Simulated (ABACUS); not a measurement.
# MgO (Fm-3m) in ABACUS: notebook, part 2 of 2

ABACUS 3.10.1. The steps go on from the part before.

## (4) Equation of state, revPBE, 8.67 Å³/atom (volume scaled by 0.94)

Contents of INPUT:

```
INPUT_PARAMETERS
suffix              MgO
calculation         scf
basis_type          pw
pseudo_dir          ./
latname             fcc
symmetry            1
dft_functional      revpbe
ecutwfc             40
pseudo_rcut         10
nspin               1
nbands              12
ks_solver           dav
smearing_method     fd
smearing_sigma      0.00367493
scf_thr             1e-08
scf_nmax            100
mixing_type         broyden
mixing_beta         0.7
cal_force           1
cal_stress          1
ecutrho             320
kpar                4
```

Contents of STRU:

```
ATOMIC_SPECIES
Mg 24.3050 mg_pbe_v1.4.uspp.F.UPF
O 15.9990 o_pbe_v1.2.uspp.F.UPF

LATTICE_CONSTANT
7.7637259953

ATOMIC_POSITIONS
Direct

Mg
0.0
1
0.0000000000 0.0000000000 0.0000000000 1 1 1

O
0.0
1
0.5000000000 0.5000000000 0.5000000000 1 1 1
```

Contents of KPT:

```
K_POINTS
0
Gamma
9 9 9 0 0 0
```

Potentials or basis: GBRV ultrasoft 1.5 PBE, plane waves.

Launch:

```sh
$ OMP_NUM_THREADS=1 mpirun -np 4 abacus > log
```

running log:

```text
ABACUS v3.10.1

               Atomic-orbital Based Ab-initio Computation at UStc

 ------------------------------------------------------------------------------------

 READING GENERAL INFORMATION
                           global_out_dir = OUT.MgO/
                           global_in_card = INPUT
                               pseudo_dir = ./
                              orbital_dir =
                                    DSIZE = 4
                                    GSIZE = 1

 READING UNITCELL INFORMATION
                                    ntype = 2
                  lattice constant (Bohr) = 7.76373
              lattice constant (Angstrom) = 4.10839

 READING ATOM TYPE 1
                               atom label = Mg
                      L=0, number of zeta = 1
                      L=1, number of zeta = 1
                      L=2, number of zeta = 1
             number of atom for this type = 1

 READING ATOM TYPE 2
                               atom label = O
                      L=0, number of zeta = 1
                      L=1, number of zeta = 1
                      L=2, number of zeta = 1
             number of atom for this type = 1

                        TOTAL ATOM NUMBER = 2
DIRECT COORDINATES
    atom                   x                   y                   z     mag                  vx                  vy                  vz
taud_Mg1            0.0000000000        0.0000000000        0.0000000000  0.0000        0.0000000000        0.0000000000        0.0000000000
taud_O1            0.5000000000        0.5000000000        0.5000000000  0.0000        0.0000000000        0.0000000000        0.0000000000

                          Volume (Bohr^3) = 116.991
                             Volume (A^3) = 17.3362

 Lattice vectors: (Cartesian coordinate: in unit of a_0)
                 -0.5                  +0                +0.5
                   +0                +0.5                +0.5
                 -0.5                +0.5                  +0
 Reciprocal vectors: (Cartesian coordinate: in unit of 2 pi/a_0)
                   -1                  -1                  +1
                   +1                  +1                  +1
[... 247 lines left out ...]
     Energy           Rydberg                 eV
----------------------------------------------------------
 E_KohnSham     -157.8010776975      -2146.9938072269
 E_Harris       -159.1899968336      -2165.8910215394
 E_Fermi        0.8847897233         12.0381817682
----------------------------------------------------------
[... 63 lines left out ...]
 Density error is 7.56576807821e-09
                          Error Threshold = 3.69905331124e-10
----------------------------------------------------------
     Energy           Rydberg                 eV
----------------------------------------------------------
 E_KohnSham     -157.9462347333      -2148.9687700184
 E_KS(sigma->0) -157.9462347333      -2148.9687700184
 E_Harris       -157.9457449274      -2148.9621058669
 E_band         -20.6428532962       -280.8604278063
 E_one_elec     -83.2970085212       -1133.3139422432
 E_Hartree      47.1945191675        642.1143750487
 E_xc           -24.6856039514       -335.8648723106
 E_Ewald        -97.1581414282       -1321.9043305134
 E_entropy(-TS) 0.0000000000         0.0000000000
 E_descf        0.0000000000         0.0000000000
 E_exx          0.0000000000         0.0000000000
 E_Fermi        0.8702327017         11.8401233293
----------------------------------------------------------

 charge density convergence is achieved
 final etot is -2148.96877 eV
 EFERMI = 11.840123329 eV

 STATE ENERGY(eV) AND OCCUPATIONS    NSPIN == 1
 1/9 kpoint (Cartesian) = 0.0000 0.0000 0.0000 (531 pws)
       1       -63.2691     0.00274348
       2       -29.9918     0.00274348
       3       -29.9918     0.00274348
       4       -29.9918     0.00274348
       5       -8.74979     0.00274348
       6        8.85992     0.00274348
       7        8.85992     0.00274348
       8        8.85992     0.00274348
       9        14.5173    1.53128e-26
      10        25.2418        0.00000
      11        25.2418        0.00000
      12        25.2418        0.00000
[... 57 lines left out ...]
 6/9 kpoint (Cartesian) = 0.0000 0.0000 0.22222 (516 pws)
       1       -63.2672      0.0164609
       2       -30.0045      0.0164609
       3       -29.9962      0.0164609
       4       -29.9962      0.0164609
       5       -8.55008      0.0164609
       6        7.99963      0.0164609
       7        8.65896      0.0164609
       8        8.65896      0.0164609
       9        15.4879    3.40602e-34
      10        23.2548        0.00000
      11        25.7484        0.00000
      12        25.7484        0.00000

[... levels at 3 further k points ...]

------------------------------------------------------------------------------------------
 TOTAL-FORCE (eV/Angstrom)
------------------------------------------------------------------------------------------
                       Mg1         0.0000000000         0.0000000000         0.0000000000
                        O1         0.0000000000         0.0000000000         0.0000000000
------------------------------------------------------------------------------------------

----------------------------------------------------------------
 TOTAL-STRESS (KBAR)
----------------------------------------------------------------
       235.6404968979         0.0000000000         0.0000000000
         0.0000000000       235.6404968979         0.0000000000
         0.0000000000         0.0000000000       235.6404968979
----------------------------------------------------------------
 TOTAL-PRESSURE: 235.640497 KBAR

 --------------------------------------------
 !FINAL_ETOT_IS -2148.9687700184190362 eV
 --------------------------------------------
```

stdout:

```text
ABACUS v3.10.1

               Atomic-orbital Based Ab-initio Computation at UStc

 dft_functional readin is: revpbe
 dft_functional in pseudopot file is: PBE
 Please make sure this is what you need
[... 38 lines left out ...]
 DA7     -2.14896877e+03  -1.85809162e-07   7.5658e-09
----------------------------------------------------------------
 TOTAL-STRESS (KBAR)
----------------------------------------------------------------
       235.6404968979         0.0000000000         0.0000000000
         0.0000000000       235.6404968979         0.0000000000
         0.0000000000         0.0000000000       235.6404968979
----------------------------------------------------------------
 TOTAL-PRESSURE: 235.640497 KBAR
```

Hardware: 4 MPI ranks of Intel Xeon Platinum 8488C (Sapphire Rapids), shared host.

What came out:

| Item | Value |
| --- | --- |
| Free energy | -2148.9688 eV |
| Pressure | 23.6 GPa |
| Band gap on the k mesh | 5.66 eV, direct |

Caveat: the potentials were made for another functional, which shifts forces and pressure.

## (5) Equation of state, revPBE, 9.04 Å³/atom (volume scaled by 0.98)

INPUT is that of step 4.

STRU: that of step 4 with these lines changed.

```diff
@@ -5,3 +5,3 @@
 LATTICE_CONSTANT
-7.7637259953
+7.8723236409
```

KPT is that of step 4.

Launch:

```sh
$ OMP_NUM_THREADS=1 mpirun -np 4 abacus > log
```

Hardware: 4 MPI ranks of Intel Xeon Platinum 8488C (Sapphire Rapids), shared host.

Results (log left out):

| Item | Value |
| --- | --- |
| Free energy | -2149.0558 eV |
| Pressure | 14.6 GPa |
| Band gap on the k mesh | 5.22 eV, direct |

Caveat: the potentials were made for another functional, which shifts forces and pressure.

## (6) Equation of state, revPBE, 9.41 Å³/atom (volume scaled by 1.02)

INPUT is that of step 5.

STRU: that of step 5 with these lines changed.

```diff
@@ -5,3 +5,3 @@
 LATTICE_CONSTANT
-7.8723236409
+7.9780050252
```

KPT is that of step 5.

Potentials or basis: GBRV ultrasoft 1.5 PBE, plane waves.

Launch:

```sh
$ OMP_NUM_THREADS=1 mpirun -np 4 abacus > log
```

Results (log left out):

* Free energy: -2149.1055 eV
* Pressure: 7.3 GPa
* Band gap on the k mesh: 4.83 eV, direct

Caveat: the potentials were made for another functional, which shifts forces and pressure.

## (7) Equation of state, revPBE, 9.77 Å³/atom (volume scaled by 1.06)

INPUT is that of step 6.

STRU: that of step 6 with these lines changed.

```diff
@@ -5,3 +5,3 @@
 LATTICE_CONSTANT
-7.9780050252
+8.0809583805
```

KPT is that of step 6.

Launch:

```sh
$ OMP_NUM_THREADS=1 mpirun -np 4 abacus > log
```

Hardware: 4 MPI ranks of Intel Xeon Platinum 8488C (Sapphire Rapids), shared host.

The run converged. Its results:

```
Free energy            : -2149.1244 eV
Pressure               : 1.2 GPa
Band gap on the k mesh : 4.47 eV, direct
```

Caveat: the potentials were made for another functional, which shifts forces and pressure.

## (8) Equation of state, revPBE

This step only gathers the single runs of the series.

Results:

```yaml
Equilibrium_volume: "9.85 Å³/atom (rough: see the caveat)"
Bulk_modulus: 141 GPa (rough)
```

Energy against volume, from the lowest point:
```tsv
volume (Å³/atom)	energy (meV/atom)
8.668	77.80
9.037	34.28
9.406	9.44
9.775	0.00
```

Caveat: the minimum lies near or beyond the end of the volumes run; the potentials were made for another functional, which shifts forces and pressure.

## (9) How close it comes

Step 2. A measured gap of MgO is 7.83 eV (quoted in “Electronic structure of alkaline earth and post-transition metal oxides”, 2009, arxiv:0908.1581); the calculated 4.92 eV misses it by -2.91 eV. The value is that of B86bPBE, without temperature or zero-point motion. The cell is a database's relaxed one, not the measured one, which moves gaps too.

Step 3. Against the measured gap of MgO, 7.83 eV (quoted in “Electronic structure of alkaline earth and post-transition metal oxides”, 2009, arxiv:0908.1581), the calculated 5.02 eV is off by -2.81 eV. The value is that of revPBE, without temperature or zero-point motion. Semilocal functionals fall short of measured gaps as a rule. The cell is a database's relaxed one, not the measured one, which moves gaps too.
